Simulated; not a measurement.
A crystal relaxed with r2SCAN+rVV10 in a PAW code has space group R3m:H (No. 160) and a = 4.827 Å, c = 8.074 Å.

| atom | site | x | y | z |
| --- | --- | --- | --- | --- |
| H | 9b | 0.5626 | 0.7813 | 0.0814 |
| Cl | 3a | 0.3333 | 0.6667 | 0.6708 |
| Xx | 3a | 0.3333 | 0.6667 | 0.1225 |

r2SCAN gives a direct gap of 6.00 eV at Γ. With HSE06 the gap is 6.83 eV and direct, at Γ. Meshes: r2SCAN 8×8×8, HSE06 4×4×4. r2SCAN's ε∞ is 2.7 along x and y, 2.3 along z.

Question: Which element is Xx?
A. Se
B. O
C. Te
D. S

Answer: B. Xx is O: OH3Cl (R3m) from a database structure. H is surrounded by 1 O at 1.01 Å and 1 Cl at 1.93 Å; Cl is surrounded by 3 H at 1.93 Å; O is surrounded by 3 H at 1.01 Å.

Spin-unpolarised throughout; all numbers are computed.

The meshes of the hybrids are coarse, so their gaps aren't converged to the digits shown.

Run times: 8 timed runs behind this (inputs of 5 atoms) needed 1.9 to 27 s of wall time each (median 14 s), on 4 threads of Arm Neoverse V1. The hosts were shared, so the times are rough. The program was a development build.
